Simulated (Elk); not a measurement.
## Band table of SiOs, speed of light × 2

```
Si Os
1.0
     2.93779    0.00000    0.00000
     0.00000    2.93779    0.00000
     0.00000    0.00000    2.93779
Si Os
1 1
Cartesian
  1.4689 1.4689 1.4689
  0.0000 0.0000 0.0000
```

The cell is Materials Project entry mp-10015, used as a structure alone.

Level of theory: DFT with PBE, with spin–orbit coupling, in Elk 11.2.3 (with local patches); a Γ-centred 11×11×11 k mesh, Fermi–Dirac smearing of 0.054 eV, R·Kmax = 7.5, lmax = 8, sphere radii Si 2.00, Os 2.55 bohr, no spin polarisation. all-electron APW+lo with Dirac cores.

This run: speed of light scaled by 2.

The speed of light is scaled for the sake of the experiment; factors under 1 make relativity stronger than in nature.

Elk adds spin–orbit coupling in a second variation, which leaves splittings of heavy p states low (gaps of thallium halides came out 0.2 eV above those of Dirac's equation). Elk's basis wasn't converged run by run.

Path points, in fractions of the reciprocal vectors: Γ (0.000, 0.000, 0.000), X (0.000, 0.500, 0.000), M (0.500, 0.500, 0.000), R (0.500, 0.500, 0.500). The distance column jumps between branches of the path. Levels in eV from the Fermi level; bands 23 to 42, counted from the lowest band of the run. The gap is zero.

```
# k(1/Å) point b23 b24 b25 b26 b27 b28 b29 b30 b31 b32 b33 b34 b35 b36 b37 b38 b39 b40 b41 b42
0.000 Γ -13.38 -13.38 -5.89 -5.89 -5.89 -5.89 -1.02 -1.02 -1.02 -1.02 -0.85 -0.85 2.20 2.20 2.36 2.36 2.36 2.36 9.68 9.68
0.214 - -13.18 -13.18 -5.84 -5.84 -5.81 -5.81 -1.52 -1.52 -1.42 -1.42 -0.92 -0.92 1.71 1.71 2.88 2.88 2.99 2.99 9.02 9.02
0.428 - -12.60 -12.60 -5.89 -5.89 -5.57 -5.57 -2.41 -2.41 -2.31 -2.31 -0.82 -0.82 0.78 0.78 4.18 4.18 4.30 4.30 7.62 7.62
0.642 - -11.69 -11.69 -6.47 -6.47 -5.26 -5.26 -3.20 -3.20 -3.11 -3.11 -0.69 -0.69 0.58 0.58 5.70 5.70 5.82 5.82 6.20 6.20
0.855 - -10.54 -10.54 -7.63 -7.63 -4.97 -4.97 -3.71 -3.71 -3.63 -3.63 -0.59 -0.59 1.12 1.12 5.19 5.19 7.33 7.33 7.45 7.45
1.069 X -9.53 -9.53 -8.69 -8.69 -4.85 -4.85 -3.89 -3.89 -3.81 -3.81 -0.54 -0.54 1.51 1.51 4.82 4.82 9.03 9.03 9.12 9.12
1.283 - -9.57 -9.57 -8.46 -8.46 -4.71 -4.71 -3.98 -3.98 -3.76 -3.76 -0.84 -0.84 1.47 1.47 5.13 5.13 8.17 8.17 8.24 8.24
1.497 - -9.70 -9.70 -7.81 -7.81 -4.36 -4.36 -4.20 -4.20 -3.55 -3.55 -1.52 -1.52 1.34 1.34 5.36 5.36 6.66 6.66 7.63 7.63
1.711 - -9.89 -9.89 -6.88 -6.88 -4.37 -4.37 -3.97 -3.97 -3.26 -3.26 -2.21 -2.21 1.13 1.13 4.68 4.68 5.54 5.54 6.50 6.50
1.925 - -10.06 -10.06 -5.83 -5.83 -4.39 -4.39 -3.99 -3.99 -2.99 -2.99 -2.70 -2.70 0.99 0.99 3.98 3.98 5.06 5.06 5.66 5.66
2.139 M -10.12 -10.12 -5.11 -5.11 -4.45 -4.45 -4.29 -4.29 -2.92 -2.92 -2.83 -2.83 1.00 1.00 3.71 3.71 4.99 4.99 5.35 5.35
2.391 - -10.06 -10.06 -5.96 -5.96 -4.47 -4.47 -3.87 -3.87 -2.91 -2.91 -2.75 -2.75 0.98 0.98 3.90 3.90 5.23 5.23 5.77 5.77
2.643 - -10.28 -10.28 -6.55 -6.55 -4.74 -4.74 -3.68 -3.68 -2.89 -2.89 -2.44 -2.44 1.03 1.03 3.60 3.60 6.49 6.49 6.69 6.69
2.895 - -11.23 -11.23 -6.07 -6.07 -5.13 -5.13 -3.71 -3.71 -2.68 -2.68 -1.99 -1.99 1.30 1.30 3.17 3.17 6.63 6.63 7.45 7.45
3.147 - -12.32 -12.32 -5.66 -5.66 -5.52 -5.52 -3.07 -3.07 -2.19 -2.19 -1.50 -1.50 1.73 1.73 2.80 2.80 4.96 4.96 8.20 8.20
3.399 - -13.10 -13.10 -5.79 -5.79 -5.79 -5.79 -1.71 -1.71 -1.45 -1.45 -1.10 -1.10 2.13 2.13 2.48 2.48 3.18 3.18 9.17 9.17
3.651 Γ -13.38 -13.38 -5.89 -5.89 -5.89 -5.89 -1.02 -1.02 -1.02 -1.02 -0.85 -0.85 2.20 2.20 2.36 2.36 2.36 2.36 9.68 9.68
3.916 - -13.07 -13.07 -5.78 -5.78 -5.78 -5.78 -1.74 -1.74 -1.40 -1.40 -1.31 -1.31 2.48 2.48 2.56 2.56 2.82 2.82 9.64 9.64
4.180 - -12.23 -12.23 -5.49 -5.49 -5.48 -5.48 -2.95 -2.95 -2.29 -2.29 -2.28 -2.28 3.01 3.01 3.02 3.02 3.49 3.49 9.99 9.99
4.445 - -11.06 -11.06 -5.39 -5.39 -5.35 -5.35 -3.63 -3.63 -3.06 -3.06 -2.99 -2.99 3.52 3.52 3.55 3.55 3.59 3.59 9.50 9.50
4.709 - -9.95 -9.95 -6.07 -6.07 -6.02 -6.02 -3.18 -3.18 -2.67 -2.67 -2.57 -2.57 2.01 2.01 3.97 3.97 4.06 4.06 8.24 8.24
4.974 - -9.07 -9.07 -6.98 -6.98 -6.94 -6.94 -1.59 -1.59 -1.39 -1.39 -1.38 -1.38 -0.42 -0.42 4.17 4.17 4.21 4.21 8.26 8.26
5.239 - -8.28 -8.28 -7.62 -7.62 -7.58 -7.58 -2.71 -2.71 -0.01 -0.01 0.10 0.10 1.18 1.18 3.62 3.62 3.74 3.74 7.62 7.62
5.503 R -7.84 -7.84 -7.84 -7.84 -7.79 -7.79 -3.68 -3.68 1.14 1.14 1.14 1.14 2.56 2.56 3.01 3.01 3.01 3.01 7.22 7.22
5.755 - -8.26 -8.26 -7.65 -7.65 -7.57 -7.57 -2.79 -2.79 -0.16 -0.16 0.26 0.26 2.05 2.05 2.36 2.36 4.32 4.32 7.20 7.20
6.007 - -8.96 -8.96 -7.12 -7.12 -6.98 -6.98 -1.81 -1.81 -1.62 -1.62 -0.77 -0.77 0.53 0.53 1.97 1.97 6.34 6.34 6.99 6.99
6.259 - -9.44 -9.44 -6.75 -6.75 -6.28 -6.28 -3.10 -3.10 -2.71 -2.71 -1.07 -1.07 1.70 1.70 1.81 1.81 6.63 6.63 8.02 8.02
6.511 - -9.61 -9.61 -7.53 -7.53 -5.26 -5.26 -4.06 -4.06 -2.48 -2.48 -2.06 -2.06 1.54 1.54 4.57 4.57 6.05 6.05 8.16 8.16
6.764 - -9.58 -9.58 -8.37 -8.37 -4.65 -4.65 -4.28 -4.28 -3.47 -3.47 -0.99 -0.99 1.49 1.49 5.26 5.26 7.28 7.28 8.62 8.62
7.016 X -9.53 -9.53 -8.69 -8.69 -4.85 -4.85 -3.89 -3.89 -3.81 -3.81 -0.54 -0.54 1.51 1.51 4.82 4.82 9.03 9.03 9.12 9.12
8.528 R -7.84 -7.84 -7.84 -7.84 -7.79 -7.79 -3.68 -3.68 1.14 1.14 1.14 1.14 2.56 2.56 3.01 3.01 3.01 3.01 7.22 7.22
8.795 - -8.38 -8.38 -7.56 -7.56 -7.51 -7.51 -2.70 -2.70 -0.73 -0.73 1.12 1.12 1.85 1.85 2.10 2.10 4.04 4.04 7.18 7.18
9.063 - -9.27 -9.27 -6.74 -6.74 -6.68 -6.68 -3.00 -3.00 -0.58 -0.58 0.15 0.15 0.35 0.35 1.07 1.07 4.78 4.78 6.91 6.91
9.330 - -9.90 -9.90 -5.50 -5.50 -5.40 -5.40 -4.55 -4.55 -1.67 -1.67 -1.52 -1.52 1.01 1.01 1.92 1.92 4.97 4.97 6.28 6.28
9.597 M -10.12 -10.12 -5.11 -5.11 -4.45 -4.45 -4.29 -4.29 -2.92 -2.92 -2.83 -2.83 1.00 1.00 3.71 3.71 4.99 4.99 5.35 5.35
```

The Elk run behind this (2 atoms in its input) needed 82 s on one thread of Arm Neoverse V1. The command was `OMP_NUM_THREADS=1 elk`. The host was shared, so the time is rough.
